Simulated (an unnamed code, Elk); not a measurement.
**BaO: near-edge spectrum at the O K edge**

```yaml
crystal:
  lattice:
    - [0.00000, 2.75000, 2.75000]
    - [2.75000, 0.00000, 2.75000]
    - [2.75000, 2.75000, 0.00000]
  atoms:
    - { symbol: Ba, position: [0.00000, 0.00000, 0.00000] }
    - { symbol: O, position: [0.50000, 0.50000, 0.50000] }
```

Atoms are numbered in the order listed.

The cell is COD entry 5910030, as deposited and not checked against the literature; nothing was relaxed. It differs from other determinations.

No spin–orbit coupling, which matters for the heavy atoms here.

Theory: Elk 11.2.3 with local patches, DFT, PBE, all-electron APW+lo, Dirac cores, scalar-relativistic bands.

Numerical set-up: a Γ-centred 8×8×8 k mesh, Fermi–Dirac smearing of 0.272 eV, R·Kmax = 8 on the mean sphere radius, lmax = 10, no spin polarisation; Elk's stock basis has no local orbital for empty d or f shells, so empty levels can lie too high; the unnamed code's LAPW agrees with Elk's plain run of this crystal within 0.15 eV in the gap (where the two part, Elk's levels and gaps are left out).

The O 1s shell is put among the bands by a local orbital, and Im ε is summed over dipole transitions between independent particles: no core hole and no many-body shifts, Lorentzian width 0.27 eV, then smoothed by a Gaussian of σ = 0.45 eV. The mean is that of the xx, yy and zz components. Energies count from the threshold (the core level to the lowest empty state), 505 eV on the Kohn–Sham scale; measured edges lie higher. Heights depend on the basis. Peak positions grow less certain, by 1 to 2 eV, past some 12 eV over an onset, and fine ripples come from the finite k mesh.

Problem. Where do the distinct peaks (prominence of 5 units or more within the range shown) of the orientation-averaged spectrum lie (height, with the largest as 100)?

Solution. 4.1 eV (70), 7.6 eV (100).

Problem. Tabulate the spectrum, scaled to 100 at the maximum of the mean.

Solution. 
```csv
E − threshold (eV),mean
-1.4,2
-0.6,3
0.2,6
1.0,13
1.8,31
2.5,56
3.3,64
4.1,70
4.9,64
5.7,68
6.5,66
7.3,92
8.1,90
8.9,53
9.7,43
10.5,38
11.3,26
12.1,23
12.9,20
13.7,22
14.5,28
15.2,38
16.0,56
16.8,66
17.6,82
```

Wall time of the runs with 2 atoms in the input: unnamed code, 20 s. They ran on one thread of Arm Neoverse V1 or Intel Xeon Platinum 8488C (Sapphire Rapids), where recorded. The times give a sense of scale. Some hosts were shared, and the unnamed code was a development build.
